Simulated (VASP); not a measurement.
The system is InAs.

```
CELL_PARAMETERS angstrom
4.31140 0.00000 0.00000
-2.15570 3.73378 0.00000
0.00000 0.00000 7.08879
ATOMIC_POSITIONS crystal
In 0.33333 0.66667 0.00059
In 0.66667 0.33333 0.50059
As 0.33333 0.66667 0.37491
As 0.66667 0.33333 0.87491
```

Measurements of this composition are mostly on another form, of space group No. 216.

```yaml
Program: VASP 6.6.1
Task: relaxation of cell and atoms
Functional: PBE
Potentials_or_basis: VASP PAW PBE potentials, release 64 (In_d, As)
Cutoff: 600 eV
k_mesh: 7 × 7 × 4
Occupations: fermi-dirac, width 0.05 eV
Spin: no spin polarisation
```

At the start: pressure 2.0 GPa; volume 28.53 Å³/atom.

**Question.** How do energy, volume and symmetry change on relaxing?

**Answer.** Over 3 steps the energy falls by 6.8 meV/atom and the volume is 29.64 Å³/atom (+3.9 %); space group P6_3mc (No. 186, to 0.05 Å).

The path:
```csv
step,energy change (eV),largest force (eV/Å),pressure (GPa),volume (Å³)
1,0.0000,0.0087,2.04,114.11
2,-0.0239,0.0125,-0.64,120.21
3,-0.0273,0.0074,0.01,118.56
```

Final structure:
```
In As
1.0
     4.36736    0.00000    0.00000
    -2.18368    3.78225    0.00000
     0.00000    0.00000    7.17754
In As
2 2
Direct
  0.33333 0.66667 0.00063
  0.66667 0.33333 0.50063
  0.33333 0.66667 0.37487
  0.66667 0.33333 0.87487
```

Run time: the PBE cell relaxation behind this (4 atoms in its input) took 3.3 min on one MPI rank of Intel Xeon Platinum 8488C (Sapphire Rapids). Launch command: `mpirun -np 1 vasp_std > vasp.out`. The host was shared, so the time is rough.
